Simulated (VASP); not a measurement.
# Mo (Im-3m) in VASP: notebook, part 2 of 2

VASP 6.6.1. The steps go on from the part before.

## (4) Single point, LDA (grid = ENCUT=400 dk=0.9 cell=2x2x2 ISMEAR=1 SIGMA=0.1 LREAL=Auto EDIFF=1e-06)

INCAR

```
SYSTEM = TiMo7
PREC = Accurate
ENCUT = 400
EDIFF = 1E-6
ISMEAR = 1
SIGMA = 0.1
LREAL = Auto
LASPH = .TRUE.
NELM = 120
ALGO = Fast
ISIF = 2
LWAVE = .FALSE.
LCHARG = .FALSE.
NBANDS = 63
```

KPOINTS

```
Automatic mesh
0
G
  2 2 2
  0 0 0
```

POSCAR

```
TiMo7
1.0
   -3.1676179438      3.1676179438      3.1676179438
    3.1676179438     -3.1676179438      3.1676179438
    3.1676179438      3.1676179438     -3.1676179438
Ti Mo
1 7
Direct
    0.0000000000      0.0000000000      0.0000000000
    0.0000000000      0.0000000000      0.5000000000
    0.0000000000      0.5000000000      0.0000000000
    0.0000000000      0.5000000000      0.5000000000
    0.5000000000      0.0000000000      0.0000000000
    0.5000000000      0.0000000000      0.5000000000
    0.5000000000      0.5000000000      0.0000000000
    0.5000000000      0.5000000000      0.5000000000
```

Potentials or basis: VASP PAW LDA potentials, release 64 (Ti_sv, Mo_sv).

The run is started by

```
$ cat potpaw_LDA.64/Ti_sv/POTCAR potpaw_LDA.64/Mo_sv/POTCAR > POTCAR
$ mpirun -np 1 vasp_std > vasp.out
```

OUTCAR:

```text
SYSTEM = TiMo7
   PREC = Accurate
   ENCUT = 400
   EDIFF = 1E-6
   ISMEAR = 1
   LREAL = Auto
   LASPH = .TRUE.
   NELM = 120
   ISIF = 2

 Found      3 irreducible k-points:

 Following reciprocal coordinates:
            Coordinates               Weight
  0.000000  0.000000  0.000000      1.000000
  0.500000  0.000000  0.000000      6.000000
  0.500000  0.500000  0.500000      1.000000
   k-points           NKPTS =      3   k-points in BZ     NKDIM =      3   number of bands    NBANDS=     63
   number of dos      NEDOS =    301   number of ions     NIONS =      8
   total plane-waves  NPLWV =  46656
[... 277 lines left out ...]
  Total       -9.7200578     -9.7200578     -9.7200578      0.0000000      0.0000000      0.0000000
  in kB     -122.4957593   -122.4957593   -122.4957593      0.0000000      0.0000000      0.0000000
  external PRESSURE =    -122.4957593 kB  Pullay stress =       0.0000000 kB

 VOLUME and BASIS-vectors are now :
 -----------------------------------------------------------------------------
  energy-cutoff  :      400.00
  volume of cell :      127.13
      direct lattice vectors                 reciprocal lattice vectors
    -3.167617944  3.167617944  3.167617944     0.000000000  0.157847319  0.157847319
     3.167617944 -3.167617944  3.167617944     0.157847319  0.000000000  0.157847319
     3.167617944  3.167617944 -3.167617944     0.157847319  0.157847319  0.000000000

 POSITION                                       TOTAL-FORCE (eV/Angst)
 -----------------------------------------------------------------------------------
      0.00000      0.00000      0.00000        -0.000000      0.000000     -0.000000
      1.58381      1.58381     -1.58381        -0.000000      0.000000      0.000000
      1.58381     -1.58381      1.58381         0.000000     -0.000000      0.000000
      3.16762      0.00000      0.00000         0.000000     -0.000000      0.000000
     -1.58381      1.58381      1.58381         0.000000      0.000000     -0.000000
      0.00000      3.16762      0.00000        -0.000000      0.000000     -0.000000
      0.00000      0.00000      3.16762         0.000000     -0.000000      0.000000
      1.58381      1.58381      1.58381        -0.000000     -0.000000      0.000000
 -----------------------------------------------------------------------------------
    total drift:                                0.000000      0.000000      0.000000

  FREE ENERGIE OF THE ION-ELECTRON SYSTEM (eV)
  ---------------------------------------------------
  free  energy   TOTEN  =       -93.3250115231 eV

  energy  without entropy=      -93.3256850857  energy(sigma->0) =      -93.32523604
```

Run time: 53 s. Hardware: 1 thread of Intel Xeon Platinum 8488C (Sapphire Rapids), shared host; peak memory 0.17 GiB.

The run converged, but some of its settings lie outside the range that counts as converged, so its numbers aren't taken as properties of the crystal.

What came out:

| Quantity | Value |
| --- | --- |
| Free energy | -93.3250 eV |
| Pressure | -12.2 GPa |
| Band gap on the k mesh | none (metal or under the smearing width) |

Caveat: the k mesh is coarse (spacing up to 0.70 Å⁻¹), so the values aren't converged.

## (5) Single point, LDA (grid = ENCUT=400 dk=0.6 cell=2x2x2 ISMEAR=1 SIGMA=0.1 LREAL=Auto EDIFF=1e-06)

INCAR is that of step 4.

KPOINTS

```
Automatic mesh
0
G
  3 3 3
  0 0 0
```

POSCAR is that of step 4.

Potentials or basis: VASP PAW LDA potentials, release 64 (Ti_sv, Mo_sv).

The run is started by

```
$ cat potpaw_LDA.64/Ti_sv/POTCAR potpaw_LDA.64/Mo_sv/POTCAR > POTCAR
$ mpirun -np 1 vasp_std > vasp.out
```

OUTCAR:

```text
SYSTEM = TiMo7
   PREC = Accurate
   ENCUT = 400
   EDIFF = 1E-6
   ISMEAR = 1
   LREAL = Auto
   LASPH = .TRUE.
   NELM = 120
   ISIF = 2

 Found      4 irreducible k-points:

 Following reciprocal coordinates:
            Coordinates               Weight
  0.000000  0.000000  0.000000      1.000000
  0.333333  0.000000  0.000000     12.000000
  0.333333  0.333333  0.000000      8.000000
 -0.333333  0.333333  0.333333      6.000000
   k-points           NKPTS =      4   k-points in BZ     NKDIM =      4   number of bands    NBANDS=     63
   number of dos      NEDOS =    301   number of ions     NIONS =      8
   total plane-waves  NPLWV =  46656
   dimension x,y,z NGX =    36 NGY =   36 NGZ =   36
   dimension x,y,z NGXF=    72 NGYF=   72 NGZF=   72
   ions per type =               1   7
   NGX,Y,Z   is equivalent  to a cutoff of  10.91, 10.91, 10.91 a.u.
   NGXF,Y,Z  is equivalent  to a cutoff of  21.82, 21.82, 21.82 a.u.
 SYSTEM =  TiMo7
   PREC   = accura    normal or accurate (medium, high low for compatibility)
   ISTART =      0    job   : 0-new  1-cont  2-samecut
   ICHARG =      2    charge: 1-file 2-atom 10-const
   ISPIN  =      1    spin polarized calculation?
[... 63 lines left out ...]
  band No.  band energies     occupation
      1     -49.0975      2.00000
      2     -48.9144      2.00000
      3     -48.9144      2.00000
      4     -48.8305      2.00000
      5     -48.8305      2.00000
      6     -48.8305      2.00000
[... 253 lines left out ...]
     62      12.7529     -0.00000
     63      12.7529     -0.00000

------------------------ aborting loop because EDIFF is reached ----------------------------------------

  FORCE on cell =-STRESS in cart. coord.  units (eV):
  Direction    XX          YY          ZZ          XY          YZ          ZX
  --------------------------------------------------------------------------------------
  -------------------------------------------------------------------------------------
  Total      -11.2754967    -11.2754967    -11.2754967     -0.0000000     -0.0000000     -0.0000000
  in kB     -142.0979756   -142.0979756   -142.0979756     -0.0000000     -0.0000000     -0.0000000
  external PRESSURE =    -142.0979756 kB  Pullay stress =       0.0000000 kB

 VOLUME and BASIS-vectors are now :
 -----------------------------------------------------------------------------
  energy-cutoff  :      400.00
  volume of cell :      127.13
      direct lattice vectors                 reciprocal lattice vectors
    -3.167617944  3.167617944  3.167617944     0.000000000  0.157847319  0.157847319
     3.167617944 -3.167617944  3.167617944     0.157847319  0.000000000  0.157847319
     3.167617944  3.167617944 -3.167617944     0.157847319  0.157847319  0.000000000

 POSITION                                       TOTAL-FORCE (eV/Angst)
 -----------------------------------------------------------------------------------
      0.00000      0.00000      0.00000        -0.000000      0.000000     -0.000000
      1.58381      1.58381     -1.58381         0.000000      0.000000      0.000000
      1.58381     -1.58381      1.58381         0.000000     -0.000000      0.000000
      3.16762      0.00000      0.00000        -0.000000     -0.000000     -0.000000
     -1.58381      1.58381      1.58381         0.000000      0.000000     -0.000000
      0.00000      3.16762      0.00000        -0.000000      0.000000     -0.000000
      0.00000      0.00000      3.16762        -0.000000      0.000000     -0.000000
      1.58381      1.58381      1.58381         0.000000      0.000000      0.000000
 -----------------------------------------------------------------------------------
    total drift:                                0.000000      0.000000      0.000000

  FREE ENERGIE OF THE ION-ELECTRON SYSTEM (eV)
  ---------------------------------------------------
  free  energy   TOTEN  =       -94.2166793344 eV

  energy  without entropy=      -94.2113748943  energy(sigma->0) =      -94.21491119
```

OSZICAR:

```text
N       E                     dE             d eps       ncg     rms          rms(c)
DAV:   1     0.143130145432E+04    0.14313E+04   -0.56729E+04   512   0.159E+03
DAV:   2    -0.289772248075E+01   -0.14342E+04   -0.14030E+04   532   0.565E+02
DAV:   3    -0.965616544323E+02   -0.93664E+02   -0.89827E+02   706   0.130E+02
[... 23 lines left out ...]
RMM:  27    -0.942166733981E+02   -0.30947E-05   -0.32121E-05   395   0.673E-03    0.160E-03
RMM:  28    -0.942166755550E+02   -0.21569E-05   -0.22038E-05   380   0.579E-03    0.244E-03
RMM:  29    -0.942166772545E+02   -0.16995E-05   -0.17567E-05   284   0.458E-03    0.202E-03
RMM:  30    -0.942166783905E+02   -0.11360E-05   -0.12108E-05   313   0.413E-03    0.125E-03
RMM:  31    -0.942166793344E+02   -0.94395E-06   -0.97641E-06   221   0.342E-03
   1 F= -.94216679E+02 E0= -.94214911E+02  d E =-.530444E-02
```

Wall time 77 s (1 thread of Intel Xeon Platinum 8488C (Sapphire Rapids), shared host); peak memory 0.17 GiB.

These settings aren't checked as converged: the numbers below hold their error.

What came out:

- Free energy: -94.2167 eV
- Pressure: -14.2 GPa
- Band gap on the k mesh: none (metal or under the smearing width)

Caveat: the k mesh is coarse (spacing up to 0.47 Å⁻¹), so the values aren't converged.
